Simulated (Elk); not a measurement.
Write the native input for Elk 11.2.3 (patched build) that does the following.

```
Task                : band structure
Functional          : TB-mBJ
Potentials or basis : APW+lo
rgkmax              : 8
k mesh              : 7 × 7 × 2
Occupations         : fermi-dirac, width 0.05 eV
Spin                : no spin polarisation
Band path           : G-M-K-G-A-L-H-A
tasks               : [0, 21]
Muffin-tin radii    : Mo 2.29, Se 2.11 bohr
gmaxvr              : 14
lmaxapw             : 10
lmaxo               : 10
nrmtscf             : 1.5
nempty              : 8
epsengy             : 1e-05
maxscl              : 120
mixtype             : 1
beta0               : 0.15
metagga             : yes
```

MoSe2:

```xyz
6
Lattice="3.2880 0.0000 0.0000 -1.6440 2.8475 0.0000 0.0000 0.0000 12.9000" Properties=species:S:1:pos:R:3 pbc="T T T"
Mo    1.6440    0.9492    9.6750
Mo    0.0000    1.8983    3.2250
Se    1.6440    0.9492    4.8375
Se    0.0000    1.8983   11.2875
Se    1.6440    0.9492    1.6125
Se    0.0000    1.8983    8.0625
```

The input as run:

elk.in

```
tasks
  0
  21

xctype
  100 208 12

rgkmax
  8.0

gmaxvr
  14.0

lmaxapw
  10

lmaxo
  10

nrmtscf
  1.5

nempty
  8

epsengy
  1e-05

maxscl
  120

stype
  3

swidth
  0.001837466

mixtype
  1

beta0
  0.15

metagga
  .true.

plot1d
  8 80
  0.0 0.0 0.0
  0.5 0.0 0.0
  0.3333333333 0.3333333333 0.0
  0.0 0.0 0.0
  0.0 0.0 0.5
  0.5 0.0 0.5
  0.3333333333 0.3333333333 0.5
  0.0 0.0 0.5

sppath
  './'

avec
  6.21341949777 0.00000000000 0.00000000000
  -3.10670974888 5.38097912936 0.00000000000
  0.00000000000 0.00000000000 24.37746700767

atoms
  2
  'Mo.in'
  2
  0.6666666667 0.3333333333 0.7500000000   0.000 0.000 0.000
  0.3333333333 0.6666666667 0.2500000000   0.000 0.000 0.000
  'Se.in'
  4
  0.6666666667 0.3333333333 0.3750000000   0.000 0.000 0.000
  0.3333333333 0.6666666667 0.8750000000   0.000 0.000 0.000
  0.6666666667 0.3333333333 0.1250000000   0.000 0.000 0.000
  0.3333333333 0.6666666667 0.6250000000   0.000 0.000 0.000

ngridk
  7 7 2
```

Mo.in

```
 'Mo'                                       : spsymb
 'molybdenum'                               : spname
  -42.0000                                  : spzn
   174887.9214                              : spmass
  0.308607E-06    2.2900    48.6428    600    : rminsp, rmt, rmaxsp, nrmt
  15                                        : nstsp
   1   0   1   2.00000  T                   : nsp, lsp, ksp, occsp, spcore
   2   0   1   2.00000  T
   2   1   1   2.00000  T
   2   1   2   4.00000  T
   3   0   1   2.00000  T
   3   1   1   2.00000  T
   3   1   2   4.00000  T
   3   2   2   4.00000  T
   3   2   3   6.00000  T
   4   0   1   2.00000  F
   4   1   1   2.00000  F
   4   1   2   4.00000  F
   4   2   2   3.00000  F
   4   2   3   2.00000  F
   5   0   1   1.00000  F
   1                                        : apword
    0.1500   0  F                           : apwe0, apwdm, apwve
   0                                        : nlx
   6                                        : nlorb
   0   2                                    : lorbl, lorbord
    0.1500   0  F                           : lorbe0, lorbdm, lorbve
    0.1500   1  F
   1   2                                    : lorbl, lorbord
    0.1500   0  F                           : lorbe0, lorbdm, lorbve
    0.1500   1  F
   2   2                                    : lorbl, lorbord
    0.1500   0  F                           : lorbe0, lorbdm, lorbve
    0.1500   1  F
   0   2                                    : lorbl, lorbord
    0.1500   0  F                           : lorbe0, lorbdm, lorbve
   -2.3643   0  T
   1   2                                    : lorbl, lorbord
    0.1500   0  F                           : lorbe0, lorbdm, lorbve
   -1.3863   0  T
   2   2                                    : lorbl, lorbord
    0.1500   0  F                           : lorbe0, lorbdm, lorbve
   -0.1404   0  T
```

Se.in

```
 'Se'                                       : spsymb
 'selenium'                                 : spname
  -34.0000                                  : spzn
   143935.2749                              : spmass
  0.342997E-06    2.1100    37.1314    500    : rminsp, rmt, rmaxsp, nrmt
  12                                        : nstsp
   1   0   1   2.00000  T                   : nsp, lsp, ksp, occsp, spcore
   2   0   1   2.00000  T
   2   1   1   2.00000  T
   2   1   2   4.00000  T
   3   0   1   2.00000  T
   3   1   1   2.00000  T
   3   1   2   4.00000  T
   3   2   2   4.00000  F
   3   2   3   6.00000  F
   4   0   1   2.00000  F
   4   1   1   2.00000  F
   4   1   2   2.00000  F
   1                                        : apword
    0.1500   0  F                           : apwe0, apwdm, apwve
   0                                        : nlx
   5                                        : nlorb
   0   2                                    : lorbl, lorbord
    0.1500   0  F                           : lorbe0, lorbdm, lorbve
    0.1500   1  F
   1   2                                    : lorbl, lorbord
    0.1500   0  F                           : lorbe0, lorbdm, lorbve
    0.1500   1  F
   2   2                                    : lorbl, lorbord
    0.1500   0  F                           : lorbe0, lorbdm, lorbve
    0.1500   1  F
   2   2                                    : lorbl, lorbord
    0.1500   0  F                           : lorbe0, lorbdm, lorbve
   -1.9444   0  T
   0   2                                    : lorbl, lorbord
    0.1500   0  F                           : lorbe0, lorbdm, lorbve
   -0.6402   0  T
```

Potentials or basis: APW+lo.

Launch:

```sh
$ OMP_NUM_THREADS=8 elk
```

Results of the run:

The band gap on the k mesh is 1.15 eV, indirect (least direct gap 1.77 eV). The band gap along the path is 0.98 eV, indirect (least direct gap 1.40 eV).

Caveat: this is a model potential without an energy functional, so only levels have meaning; the mesh misses the band edges, which the band path finds closer together; some core charge leaks from the spheres.

Run time: 7.4 min on 8 threads of Arm Neoverse V2, with other jobs on the host, peak memory 3.2 GiB.
